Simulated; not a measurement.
**Al2Ru (101): surface energy and levels**

Aim: for Al2Ru, compute energy, relaxation and work function or band edges of the (101) face.

Method: DFT PBE, scalar-relativistic, plane waves, PAW.

3 further runs of the same task are left out: 1 that didn't finish, 2 set aside as unsound or not needed.

## 1. The structure to begin with

Symmetry: I4/mmm, No. 139, tetragonal system. Conventional cell: a = 3.150 Å, b = 3.150 Å, c = 8.474 Å, α = 90.00°, β = 90.00°, γ = 90.00°. Around Al (site symmetry 4mm) lie 5 Ru at 2.60 to 2.89 Å and 5 Al at 2.70 to 2.71 Å. Ru (site symmetry 4/mmm) is surrounded by 10 Al at 2.60 to 2.89 Å.

As a file:

```cif
data_structure
_symmetry_space_group_name_H-M 'I4/mmm'
_symmetry_Int_Tables_number 139
_cell_length_a 3.1497
_cell_length_b 3.1497
_cell_length_c 8.4745
_cell_angle_alpha 90.000
_cell_angle_beta 90.000
_cell_angle_gamma 90.000
_cell_volume 84.07
loop_
_atom_site_label
_atom_site_type_symbol
_atom_site_symmetry_multiplicity
_atom_site_Wyckoff_symbol
_atom_site_fract_x
_atom_site_fract_y
_atom_site_fract_z
_atom_site_occupancy
Al1 Al 4 e 0.50000 0.50000 0.15936 1
Ru1 Ru 2 a 0.00000 0.00000 0.00000 1
```

It goes back to an entry of the Materials Project, which need not be the stable form.

It is the result of an earlier relaxation at this level (volume 14.01 Å³/atom; gap on the mesh: none (metal)).

Bulk energy on matching settings, from an earlier run: -2318.5600 eV/atom.

## 2. Cutting the (101) slab

Planes are indexed in the bulk's conventional cell (I4/mmm (No. 139)), a = 3.150 Å, b = 3.150 Å, c = 8.474 Å, α = 90.00°, β = 90.00°, γ = 90.00°.

Cut from the relaxed bulk: a (101) slab, 10.9 Å thick as cut, with 15 Å of vacuum; its outer planes are Al (top) and Al (bottom).

The slab as cut. Layers, bottom to top:

| plane | atoms per cell | height over the lowest (Å) |
| --- | --- | --- |
| 1 | Al | 0.00 |
| 2 | Ru | 1.01 |
| 3 | Al | 2.01 |
| 4 | Al | 2.95 |
| 5 | Ru | 3.96 |
| 6 | Al | 4.96 |
| 7 | Al | 5.90 |
| 8 | Ru | 6.91 |
| 9 | Al | 7.92 |
| 10 | Al | 8.86 |
| 11 | Ru | 9.86 |
| 12 | Al | 10.87 |

## 3. The slab as cut, atoms at the bulk's places

A dipole layer in the vacuum cancels the field that periodic copies would set up if the slab's two faces differ.

Contents of input.yaml:

```yaml
crystal:
  lattice:
    - [3.149713419, 0.0, 0.0]
    - [-1.5748567095, 4.5204365598, 0.0]
    - [0.0, 0.0, 25.8685793713]
  atoms:
    - { symbol: Al, position: [0.4206704652, 0.8413409304, 0.289927015] }
    - { symbol: Ru, position: [0.1213727893, 0.2427455786, 0.3288046181] }
    - { symbol: Al, position: [0.8220751134, 0.6441502268, 0.3676822212] }
    - { symbol: Al, position: [0.5420432545, 0.084086509, 0.4040572696] }
    - { symbol: Ru, position: [0.2427455786, 0.4854911572, 0.4429348727] }
    - { symbol: Al, position: [0.9434479027, 0.8868958054, 0.4818124758] }
    - { symbol: Al, position: [0.6634160438, 0.3268320876, 0.5181875242] }
    - { symbol: Ru, position: [0.3641183679, 0.7282367358, 0.5570651273] }
    - { symbol: Al, position: [0.064820692, 0.129641384, 0.5959427304] }
    - { symbol: Al, position: [0.7847888331, 0.5695776662, 0.6323177788] }
    - { symbol: Ru, position: [0.4854911572, 0.9709823144, 0.6711953819] }
    - { symbol: Al, position: [0.1861934813, 0.3723869626, 0.710072985] }
basis:
  ecutwfc: 420
kpoints:
  mp_grid: { grid: [12, 8, 1] }
hamiltonian:
  xc: pbe
scf:
  occupations: { method: gaussian, width: 0.1 }
output:
  forces: true
  stress: true
  eigenvalues: true
  write_density: true
  write_potential: true
  elf: true
  volumetric_format: npy
efield:
  axis: 3
  dipole_correction: true
  ramp_width: 0.04
```

Started as:

```sh
$ dft run input.yaml --threads 1 --pin off --max-ram 2560MiB --backend cpu --events-out ev --progress --plain --runs-dir out
```

Standard output:

```text
Warning: crystal.symmetry: narrowed to the stabiliser of the k-point mesh — unitary ops 2 → 1; excluded 1 operation that carries a point of the 12×8×1 mesh (shift [0, 0, 0]) off the mesh (the run samples exactly the mesh kpoints.mp_grid names, as under crystal.symmetry.detect: false, and its converged state has the mesh's symmetry, not the crystal's; ε∞, the Born charges and the force constants of a linear response (`dielectric:` by the response, `phonons.method: dfpt`) are averaged over those of the crystal's operations that the state keeps within a tolerance, where `mesh_tensors`, `unaveraged_element` or `gamma_mean_max_change_ev_ang2` stands beside them; a row that `dielectric.field_direction` solves alone is averaged likewise, with nothing beside; a Γ-centred mesh of equal divisions is mapped onto itself by every operation and keeps the whole group, as does a half-shifted one under kpoints.further_shifts: images)
Warning: RAYON_NUM_THREADS=1 ignored (pool sized by the plan → 1); use --threads N
Engine: dft, x86_64-unknown-linux-gnu
Pseudopotentials: kind: paw
Pseudopotential: Al, paw, valence charge 3, recommended cutoff 420 eV (normal), Al.paw
Pseudopotential: Ru, paw, valence charge 16, recommended cutoff 420 eV (normal), Ru.paw
Functional definition: PBE
  parameter kappa = 0.804
  parameter beta = 0.06672455060314922
  exchange = pbe_x(kappa = kappa, mu = beta*pi^2/3)
  correlation = pbe_c(beta = beta)
Crystal: 12 atoms, lattice volume = 368.319 Å³
Basis set: ecut = 420 eV, 7121 PW (Γ), exchange–correlation on 48×64×360 points (8 copies of the dense FFT grid, shifted against one another)
Bands: 56, of which v1, the nominal top of the filled ones, is band 44 counted from 1 (43 counted from 0)
Symmetry: 1 space group operations
k-points: 50 of 96 (time reversal used)
Non-local potential: Al, projectors of the file, l = 0: 2, l = 1: 2, l = 2: 1
Non-local potential: Ru, projectors of the file, l = 0: 3, l = 1: 2, l = 2: 2, l = 3: 1
PAW form: soft (Blöchl's): semilocal exchange-correlation on the pseudo side does not see the compensation charge
PAW one-centre angular grid: Al, 110 points (default); XC on 64 Gauss nodes
PAW one-centre angular grid: Ru, 590 points (default); XC on 64 Gauss nodes
Initial density: superposition of atomic densities (neutral atoms: chi_scale 0, normalization atom), corrected by the library's trained network
Initial wavefunctions: pseudopotential atomic-orbital guess
Functional: x = pbe(κ = 0.804, μ = 0.2195149727645171), c = pbe(β = 0.06672455060314922)
SCF iter   1: F=—  HF=-27818.670529 eV  |F-HF|=—  |Δ(HF+E_count)|=         —  Δρ=4.21e-3  dr2=2.55e-1  ethr=1.77e-3  p=0.000 e·Å  D=1.01e-13 V/Å  ΔV_dip=-0.00 eV  dr2_dipole=6.10e-7  V_vac-E_F(+/−)=4.36/4.36 eV  ⟨swp⟩=9.3  Hψ=14166  notcnv=0  defer=26
efield: sawtooth ramp at fractional position 0.9800 (placed from the atoms, in the widest stretch of the axis that holds none; the zero of the levels goes with the place), width 0.0400; the density the first Hamiltonian is built on has a dipole p = 0.000 e·Å; the dipole correction subtracts the counter field D = 1.01e-13 V/Å, which shifts the + side's vacuum level by -0.00 eV against the − side's; the planar-averaged density in the ramp window peaks in size at 3.1e-5 e/Å³
preconditioner: auto → LDOS  [metal: Δε(μ)=0.017 eV  Ē_g=5.661 eV  σ=0.100 eV  W_gap=0.10  n_scr=54 (ndim 8)  ℏωp=14.5 eV  f_vac=0.451  D(μ)=5.04/eV (n_scr^D=26)  β→1.0]
SCF iter   2: F=—  HF=-27818.661258 eV  |F-HF|=—  |Δ(HF+E_count)|=   9.27e-3  Δρ=2.52e-3  dr2=5.36e-2  ethr=2.89e-4  p=-0.000 e·Å  D=-1.54e-5 V/Å  ΔV_dip=0.00 eV  dr2_dipole=2.99e-7  V_vac-E_F(+/−)=4.30/4.30 eV  ⟨swp⟩=2.0  Hψ=3867  notcnv=0  defer=191
SCF iter   3: F=—  HF=-27818.657171 eV  |F-HF|=—  |Δ(HF+E_count)|=   4.09e-3  Δρ=1.04e-3  dr2=9.12e-3  ethr=6.09e-5  p=0.000 e·Å  D=2.08e-6 V/Å  ΔV_dip=-0.00 eV  dr2_dipole=2.73e-7  V_vac-E_F(+/−)=4.31/4.31 eV  ⟨swp⟩=2.0  Hψ=3643  notcnv=0  defer=191
SCF iter   4: F=—  HF=-27818.656284 eV  |F-HF|=—  |Δ(HF+E_count)|=   8.87e-4  Δρ=1.65e-4  dr2=2.57e-4  ethr=1.04e-5  p=-0.000 e·Å  D=-2.99e-7 V/Å  ΔV_dip=0.00 eV  dr2_dipole=4.82e-8  V_vac-E_F(+/−)=4.31/4.31 eV  ⟨swp⟩=2.1  Hψ=3752  notcnv=0  defer=191
SCF iter   5: F=—  HF=-27818.656285 eV  |F-HF|=—  |Δ(HF+E_count)|=   9.14e-7  Δρ=7.24e-5  dr2=3.27e-5  ethr=2.92e-7  p=-0.000 e·Å  D=-7.37e-7 V/Å  ΔV_dip=0.00 eV  dr2_dipole=2.89e-10  V_vac-E_F(+/−)=4.31/4.31 eV  ⟨swp⟩=2.9  Hψ=4917  notcnv=0  defer=191
SCF iter   6: F=—  HF=-27818.656314 eV  |F-HF|=—  |Δ(HF+E_count)|=   2.89e-5  Δρ=2.27e-5  dr2=3.16e-6  ethr=3.71e-8  p=-0.000 e·Å  D=-7.37e-7 V/Å  ΔV_dip=0.00 eV  dr2_dipole=1.64e-9  V_vac-E_F(+/−)=4.31/4.31 eV  ⟨swp⟩=2.4  Hψ=4269  notcnv=0  defer=145
SCF iter   7: F=—  HF=-27818.656316 eV  |F-HF|=—  |Δ(HF+E_count)|=   2.19e-6  Δρ=1.02e-5  dr2=8.23e-7  ethr=3.59e-9  p=-0.000 e·Å  D=-4.78e-7 V/Å  ΔV_dip=0.00 eV  dr2_dipole=5.96e-10  V_vac-E_F(+/−)=4.31/4.31 eV  ⟨swp⟩=2.2  Hψ=4138  notcnv=0  defer=138
SCF iter   8: F=-27818.656316 eV  HF=-27818.656316 eV  |F-HF|=9.23e-8  |Δ(HF+E_count)|=   7.26e-8  Δρ=3.84e-6  dr2=6.52e-8  ethr=1.14e-10  p=-0.000 e·Å  D=-2.69e-7 V/Å  ΔV_dip=0.00 eV  dr2_dipole=2.59e-10  V_vac-E_F(+/−)=4.31/4.31 eV  ⟨swp⟩=21.6  Hψ=27944  notcnv=0
SCF 1 converged in 8 iterations: F = -27818.656316 eV  dr2 = 6.52e-8
WARN: The output density's exchange-correlation potential varies sharply where the density is thin. Do not read a vacuum level from v_tot or v_xc, or from such a field of the output density. On a cell that repeats whose density bears no net charge and no dipole along the vacuum's axis use v_es (v_loc + v_h of the components); under efield.dipole_correction with no amplitude use v_es + v_field, which holds any external_charges[].barrier, or the levels of the report's work_function block, which leave it out; under a non-zero efield.amplitude the vacuum is tilted and has no level; on a cell that repeats and bears such a dipole with no correction it is tilted too, and efield.dipole_correction with no amplitude gives each side of its ramp a level where efield: is served; in a cell that repeats whose density bears a net charge (total_charge, or a fill off its count) it is curved and has none; of a slab under crystal.periodic whose density bears no net charge use v_es, which has a level on each side, short of where the two are joined; of another it falls or rises all the way out and has none; of a slab beside external_charges read slab_vacuum_level instead, which it has where they leave it neutral. The grid or the basis barely resolves most such structure, and the values can differ between equally converged runs; as a rule a tighter scf.convergence.dr2_threshold does not remove it. Where the density itself ripples (under the LDA too) a higher basis.ecutwfc lessens it. The files hold the spikes' plane waves up to the density's cutoff. Files: v_tot_of_output_density and the like, and their columns of v_z.tsv (output.write_potential); v_xc_of_output_density and the like, and their columns of v_comp_z.tsv (output.write_potential_components). Measured: with its Gaussian average of σ = 0.25 Å subtracted twice, the exchange-correlation potential is over 0.1 eV at 30 of the grid points where the equally averaged density (valence and model cores) is under 1e-3 e/Å³, and 0.199 eV at the most among them, at an averaged density of 2.9e-8 e/Å³. The input density's (outcome.potential() and, of a run that writes arrays, v_tot and v_xc) is over 0.1 eV, so measured, at 240 points of its own thin density, 0.152 eV at the most. See output.write_potential in the manual, Limitations
SCF converged after 8 iterations
Free energy (F): -27818.656316 eV
Harris-Foulkes:  -27818.656316 eV  (|F-HF|=9.23e-8)
Internal energy: -27818.629455 eV  (E = F + TS)
E sigma→0 (E₀):  -27818.642885 eV
Entropy (-TS):   -0.026862 eV (-2.238 meV/atom)
Fermi energy:    3.859171 eV
Dipole field:    D = 0.000016 V/Å  (p = 0.000032 e·Å, saw-weighted, corrected)
Work function:   Φ+ = 4.3147 eV   Φ− = 4.3151 eV
Levels:          The Fermi level and band energies are counted from a zero that moves with the ramp; work functions are not
--- Per-component energies (eV) ---
  E_band       = -1425.941056
  E_kinetic    = 2249.057946
  E_local      = -72515.334616  (includes V_loc(G=0)·N_el)
  E_nonlocal   = 1458.524869
  E_hartree    = 34746.013804
  E_xc         = -1081.147649
  E_vxc        = -1189.584138  (∫ρ·V_xc dr)
  E_paw        = -17585.162328  (= ΣΔE_a)
  E_vpaw       = -920.643047  (= ΣTr[D̂ρ^β])
  E_aug_tail   = -0.000713  (compensation charges beyond the density's cutoff)
  E_efield     = 0.000000  (sawtooth field / dipole correction)
  E_vefield    = 0.000000  (∫n·V_field dr)
  E_ewald      = 24909.419232
  E_smearing   = -0.026862  (= −TS)
  E_closure    = 0.000000  (closes the sum)
  Σ components = -27818.656316   (vs F -27818.656316, Δ=0.00e0)
--- Forces (eV/Å), atoms counted from 1 ---
  atom   1  Al     0.00070231     0.28663204     0.35903047
  atom   2  Ru     0.00257515    -0.35511526     0.34655433
  atom   3  Al    -0.00087894    -0.33075211    -0.38533397
  atom   4  Al    -0.00113734     0.30487947    -0.61463720
  atom   5  Ru    -0.00104770     0.09150539     0.33393405
  atom   6  Al    -0.00029475    -0.08033051     0.02599883
  atom   7  Al     0.00029468     0.08032868    -0.02599845
  atom   8  Ru     0.00104728    -0.09150759    -0.33393554
  atom   9  Al     0.00113728    -0.30487562     0.61463455
  atom  10  Al     0.00087889     0.33075127     0.38533296
  atom  11  Ru    -0.00257465     0.35511239    -0.34655529
  atom  12  Al    -0.00070227    -0.28663056    -0.35902899
  max |Σ_I F_I| component: 4.25e-6 eV/Å
--- Stress (GPa, compression-positive) ---
       -1.776899       0.001796      -0.006698
        0.001796      -3.619048       0.255037
       -0.006698       0.255035      -0.997218
  P = ⅓ Tr σ = -2.1311 GPa (-21.311 kbar)
--- Band table (eV; the first three rows and the last of 50) ---
  k-point 0: bands = ["-68.4837", "-68.4798", "-67.9481", "-67.9481", "-38.5798", "-38.5208", "-38.5181", "-38.5130", "-38.4404", "-38.4351", "-38.0531", "-38.0530", "-37.9308", "-37.9307", "-37.8864", "-37.8864", "-6.4495", "-5.6114", "-4.4683", "-3.2394", "-1.5389", "-1.0763", "-0.8936", "-0.0237", "0.0948", "0.1604", "0.4753", "0.8886", "1.2205", "1.3084", "1.3646", "1.5966", "1.7970", "2.1578", "2.1858", "2.3321", "2.3803", "2.4519", "2.6934", "2.9201", "3.0116", "3.3693", "3.4268", "3.4992", "3.5127", "4.8341", "5.2936", "6.1235", "6.6360", "7.1097", "7.2023", "7.3576", "7.5476", "7.8625", "8.0656", "8.3652"]
  k-point 1: bands = ["-68.4837", "-68.4798", "-67.9481", "-67.9481", "-38.5798", "-38.5208", "-38.5182", "-38.5130", "-38.4406", "-38.4352", "-38.0533", "-38.0531", "-37.9308", "-37.9308", "-37.8864", "-37.8864", "-6.3291", "-5.4979", "-4.3677", "-3.1343", "-1.6112", "-1.5149", "-1.0551", "-0.3237", "-0.0848", "0.3197", "0.5031", "1.0114", "1.2392", "1.3594", "1.4189", "1.7472", "1.7987", "2.1087", "2.2273", "2.3808", "2.3905", "2.4817", "2.5851", "2.9403", "3.0367", "3.1530", "3.3104", "3.4277", "3.5158", "4.7235", "5.2004", "6.0122", "6.5411", "7.0417", "7.2429", "7.3670", "7.6536", "7.9774", "8.2640", "8.4663"]
  k-point 2: bands = ["-68.4836", "-68.4798", "-67.9481", "-67.9481", "-38.5798", "-38.5208", "-38.5182", "-38.5130", "-38.4412", "-38.4355", "-38.0535", "-38.0534", "-37.9310", "-37.9309", "-37.8864", "-37.8864", "-5.9754", "-5.1691", "-4.0937", "-2.8702", "-2.4815", "-1.7205", "-1.5386", "-0.8312", "-0.1932", "0.2677", "0.6041", "0.9422", "1.2081", "1.4812", "1.7069", "1.7998", "1.9439", "2.0454", "2.3276", "2.3895", "2.3989", "2.5411", "2.5455", "2.8141", "2.8278", "2.9959", "3.0962", "3.4316", "3.5229", "4.4946", "4.9290", "5.5663", "6.2404", "7.0146", "7.4738", "7.6882", "7.9896", "8.2156", "8.2711", "8.5777"]
  k-point 49: bands = ["-68.4760", "-68.4723", "-67.9408", "-67.9407", "-38.6365", "-38.6296", "-38.5667", "-38.5095", "-38.4291", "-38.4240", "-38.0420", "-38.0418", "-37.9994", "-37.9994", "-37.9203", "-37.9202", "-2.7449", "-2.4930", "-2.2090", "-2.1633", "-1.9430", "-1.2607", "-1.0117", "-0.2052", "0.1149", "0.1857", "0.5910", "0.7659", "0.7664", "1.2284", "1.2370", "1.3200", "1.3400", "1.6608", "1.8831", "1.9960", "2.2091", "2.3928", "2.7228", "2.8853", "2.9459", "3.8229", "4.0661", "4.1382", "4.2064", "4.6010", "4.6144", "5.1996", "5.2289", "5.9633", "6.1823", "6.2418", "7.0569", "7.1179", "7.3620", "7.6217"]
```

Wall time 5.2 min (1 thread of Intel Xeon at 2.50GHz (Skylake/Cascade Lake), shared host); peak memory 0.96 GiB.

This gives work function 4.31 eV.

Plane-averaged electrostatic potential energy of an electron across the slab, counted from the Fermi level:

(z (Å), V (eV)): (1.72, 4.31), (2.30, 4.31), (2.59, 4.31), (3.16, 4.31), (3.45, 4.31), (4.02, 4.31), (4.60, 4.29), (4.89, 4.27), (5.46, 4.14), (5.75, 3.95), (6.32, 2.90), (6.90, -0.44), (7.19, -1.67), (7.76, -5.23), (8.05, -9.67), (8.62, -12.97), (8.91, -10.65), (9.49, -4.62), (10.06, -5.82), (10.35, -4.98), (10.92, -9.16), (11.21, -12.59), (11.78, -11.88), (12.36, -5.10), (12.65, -5.30), (13.22, -5.30), (13.51, -5.10), (14.08, -11.88), (14.66, -12.59), (14.95, -9.17), (15.52, -4.98), (15.81, -5.82), (16.38, -4.62), (16.96, -10.65), (17.25, -12.97), (17.82, -9.68), (18.11, -5.23), (18.68, -1.67), (18.97, -0.44), (19.55, 2.90), (20.12, 3.95), (20.41, 4.14), (20.98, 4.27), (21.27, 4.29), (21.84, 4.31), (22.42, 4.31), (22.71, 4.31), (23.28, 4.31), (23.57, 4.31), (24.14, 4.31)

The maps below are laid out on this run's own conventional cell (a, b, c = 9.041, 3.150, 25.869 Å).

Density in a lattice plane of the grid's cell (edges 9.04 and 25.87 Å, at 0.000 of the third edge), which holds Al and Ru.

Ten even steps from '0' (0.00 e/Å³) to '9' (9.51 e/Å³):
```
00000000
00000000
00000000
00000000
00000000
00002000
00005000
00000000
00090000
00000000
00900000
00000000
05000000
02000000
00000000
00000000
00000000
00000000
00000000
00000000
```
Columns run along the first of these edges and rows up along the second, over one cell in 8 and 20 even steps from the bottom left corner. Atoms in the plane (fractional): Al at (0.42, 0.29), Ru at (0.12, 0.33), Al at (0.82, 0.37), Al at (0.54, 0.40), Ru at (0.24, 0.44), Al at (0.94, 0.48), Al at (0.66, 0.52), Ru at (0.36, 0.56), Al at (0.06, 0.60), Al at (0.78, 0.63), Ru at (0.49, 0.67), Al at (0.19, 0.71).

ELF in the same plane.

Values, 12 rows by 6 columns:
```
0.00 0.00 0.00 0.00 0.00 0.00
0.01 0.02 0.01 0.01 0.01 0.00
0.35 0.78 0.63 0.19 0.49 0.10
0.37 0.36 0.39 0.33 0.53 0.49
0.19 0.71 0.55 0.33 0.28 0.48
0.13 0.42 0.37 0.48 0.01 0.47
0.30 0.28 0.25 0.04 0.51 0.49
0.21 0.62 0.54 0.46 0.42 0.37
0.50 0.16 0.79 0.78 0.13 0.19
0.01 0.00 0.01 0.01 0.00 0.00
0.00 0.00 0.00 0.00 0.00 0.00
0.00 0.00 0.00 0.00 0.00 0.00
```
Columns run along the first of these edges and rows up along the second, over one cell in 6 and 12 even steps from the bottom left corner. Atoms in the plane (fractional): Al at (0.42, 0.29), Ru at (0.12, 0.33), Al at (0.82, 0.37), Al at (0.54, 0.40), Ru at (0.24, 0.44), Al at (0.94, 0.48), Al at (0.66, 0.52), Ru at (0.36, 0.56), Al at (0.06, 0.60), Al at (0.78, 0.63), Ru at (0.49, 0.67), Al at (0.19, 0.71).

Both are smooth fields of the valence electrons: close to the nuclei they are not physical.

Outside the cores ELF peaks at 0.84 beside Al, off the lines to its neighbours, 1.0 Å from Al; 0.74 on the Al–Ru line, 1.0 Å from Al.

(Part 1 of 2 ends here.)
